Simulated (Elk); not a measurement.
## Band table of LaMg, speed of light × 100

```
CELL_PARAMETERS angstrom
3.96500 0.00000 0.00000
0.00000 3.96500 0.00000
0.00000 0.00000 3.96500
ATOMIC_POSITIONS crystal
La 0.50000 0.50000 0.50000
Mg 0.00000 0.00000 0.00000
```

The cell is entry 9008820 of the Crystallography Open Database, unrelaxed.

Computed with Elk 11.2.3 (with local patches); functional LDA, non-relativistic. Settings: a Γ-centred 8×8×8 k mesh, Fermi–Dirac smearing of 0.054 eV, R·Kmax = 7.5, lmax = 8, sphere radii La 3.08, Mg 2.42 bohr, no spin polarisation. Methods: all-electron APW+lo with Dirac cores.

This run: speed of light scaled by 100.

The speed of light is scaled for the sake of the experiment: × 100 is the non-relativistic limit, where spin–orbit splittings vanish.

Elk's basis wasn't converged run by run.

Path points, in fractions of the reciprocal vectors: Γ (0.000, 0.000, 0.000), X (0.000, 0.500, 0.000), M (0.500, 0.500, 0.000), R (0.500, 0.500, 0.500). The distance column jumps between branches of the path. Levels in eV from the Fermi level; bands 6 to 21, counted from the lowest band of the run. The gap is zero.

```
# k(1/Å) point b6 b7 b8 b9 b10 b11 b12 b13 b14 b15 b16 b17 b18 b19 b20 b21
0.000 Γ -15.02 -15.02 -15.02 -4.26 -0.43 -0.43 0.52 0.52 0.52 0.52 0.52 0.52 0.65 3.78 3.78 3.78
0.158 - -15.08 -15.02 -15.02 -4.13 -0.38 -0.35 0.49 0.52 0.52 0.52 0.53 0.53 0.65 3.32 3.32 3.81
0.317 - -15.24 -15.00 -15.00 -3.75 -0.25 -0.21 0.42 0.51 0.53 0.53 0.55 0.55 0.63 2.60 2.60 3.91
0.475 - -15.43 -14.99 -14.99 -3.19 -0.40 -0.05 0.42 0.48 0.53 0.53 0.60 0.60 0.61 1.98 1.98 4.02
0.634 - -15.57 -14.97 -14.97 -2.51 -1.00 0.16 0.43 0.47 0.54 0.54 0.60 0.67 0.67 1.54 1.54 4.12
0.792 X -15.62 -14.97 -14.97 -1.77 -1.74 0.33 0.33 0.49 0.54 0.54 0.59 0.71 0.71 1.37 1.37 4.16
0.951 - -15.61 -15.02 -14.96 -1.86 -1.59 0.28 0.38 0.49 0.55 0.55 0.58 0.71 0.75 1.37 1.43 3.87
1.109 - -15.59 -15.17 -14.95 -2.12 -1.18 0.21 0.45 0.50 0.55 0.57 0.58 0.71 0.95 1.40 1.60 3.26
1.268 - -15.56 -15.34 -14.93 -2.43 -0.66 0.19 0.45 0.51 0.51 0.57 0.63 0.72 1.29 1.46 1.81 2.66
1.426 - -15.53 -15.47 -14.92 -2.68 -0.15 0.20 0.41 0.49 0.53 0.54 0.68 0.72 1.51 1.52 2.00 2.23
1.585 M -15.52 -15.52 -14.91 -2.77 0.21 0.21 0.24 0.48 0.53 0.53 0.70 0.72 1.55 1.55 2.08 2.08
1.771 - -15.49 -15.49 -14.92 -2.65 -0.24 0.23 0.41 0.49 0.52 0.55 0.68 0.71 1.44 1.57 2.08 2.18
1.958 - -15.42 -15.40 -14.94 -2.53 -0.65 0.27 0.44 0.49 0.52 0.57 0.63 0.66 1.14 1.54 2.14 2.46
2.145 - -15.31 -15.28 -14.97 -2.92 -0.45 0.24 0.41 0.44 0.55 0.56 0.58 0.62 0.79 1.56 2.35 2.86
2.332 - -15.17 -15.15 -14.99 -3.57 -0.23 -0.03 0.40 0.47 0.53 0.54 0.55 0.60 0.62 2.09 2.74 3.29
2.518 - -15.07 -15.06 -15.02 -4.08 -0.36 -0.32 0.49 0.51 0.52 0.52 0.53 0.54 0.64 3.12 3.33 3.64
2.705 Γ -15.02 -15.02 -15.02 -4.26 -0.43 -0.43 0.52 0.52 0.52 0.52 0.52 0.52 0.65 3.78 3.78 3.78
2.901 - -15.05 -15.05 -15.05 -4.06 -0.33 -0.33 0.49 0.50 0.50 0.53 0.54 0.54 0.64 3.10 3.41 3.41
3.097 - -15.13 -15.11 -15.11 -3.51 -0.08 -0.08 0.41 0.46 0.46 0.55 0.61 0.62 0.62 2.20 2.65 2.65
3.293 - -15.23 -15.20 -15.20 -2.82 -0.01 -0.01 0.33 0.45 0.45 0.57 0.58 0.79 0.79 1.76 2.04 2.04
3.489 - -15.32 -15.29 -15.29 -2.32 -0.38 -0.38 0.42 0.49 0.49 0.51 0.61 0.82 0.82 1.99 2.27 2.27
3.685 - -15.38 -15.37 -15.37 -2.01 -0.89 -0.89 0.35 0.52 0.52 0.52 0.64 0.73 0.73 2.98 3.15 3.15
3.881 - -15.42 -15.42 -15.42 -1.67 -1.27 -1.27 0.06 0.53 0.53 0.53 0.66 0.68 0.68 2.47 4.27 4.27
4.078 R -15.44 -15.44 -15.44 -1.41 -1.41 -1.41 -0.21 0.53 0.53 0.53 0.67 0.67 0.67 2.12 5.36 5.36
4.264 - -15.45 -15.41 -15.41 -1.67 -1.31 -1.24 0.04 0.53 0.53 0.53 0.67 0.68 0.68 2.43 4.13 4.27
4.451 - -15.48 -15.34 -15.32 -2.01 -1.02 -0.82 0.33 0.52 0.52 0.52 0.66 0.70 0.73 2.91 2.92 3.38
4.638 - -15.53 -15.23 -15.21 -2.15 -0.58 -0.55 0.46 0.47 0.50 0.52 0.65 0.75 0.76 1.91 2.24 3.35
4.825 - -15.57 -15.10 -15.09 -2.08 -0.97 -0.08 0.47 0.48 0.49 0.55 0.63 0.72 0.88 1.16 2.43 2.79
5.011 - -15.61 -15.00 -15.00 -1.88 -1.53 0.25 0.40 0.49 0.53 0.58 0.58 0.71 0.77 1.17 1.68 3.73
5.198 X -15.62 -14.97 -14.97 -1.77 -1.74 0.33 0.33 0.49 0.54 0.54 0.59 0.71 0.71 1.37 1.37 4.16
6.319 R -15.44 -15.44 -15.44 -1.41 -1.41 -1.41 -0.21 0.53 0.53 0.53 0.67 0.67 0.67 2.12 5.36 5.36
6.517 - -15.45 -15.45 -15.36 -1.76 -1.22 -1.22 0.05 0.53 0.53 0.53 0.67 0.68 0.68 2.47 3.64 5.01
6.715 - -15.48 -15.48 -15.18 -2.28 -0.68 -0.68 0.33 0.52 0.52 0.53 0.68 0.72 0.72 1.97 3.48 4.13
6.913 - -15.51 -15.51 -14.99 -2.64 -0.02 -0.02 0.44 0.45 0.53 0.53 0.70 0.93 0.94 0.94 3.01 3.01
7.111 M -15.52 -15.52 -14.91 -2.77 0.21 0.21 0.24 0.48 0.53 0.53 0.70 0.72 1.55 1.55 2.08 2.08
```

Run time: the Elk run behind this (2 atoms in its input) took 28 s of wall time on one thread of AMD EPYC 7R43 (Zen 3). Launch command: `OMP_NUM_THREADS=1 elk`. The host was shared, so the time is rough.
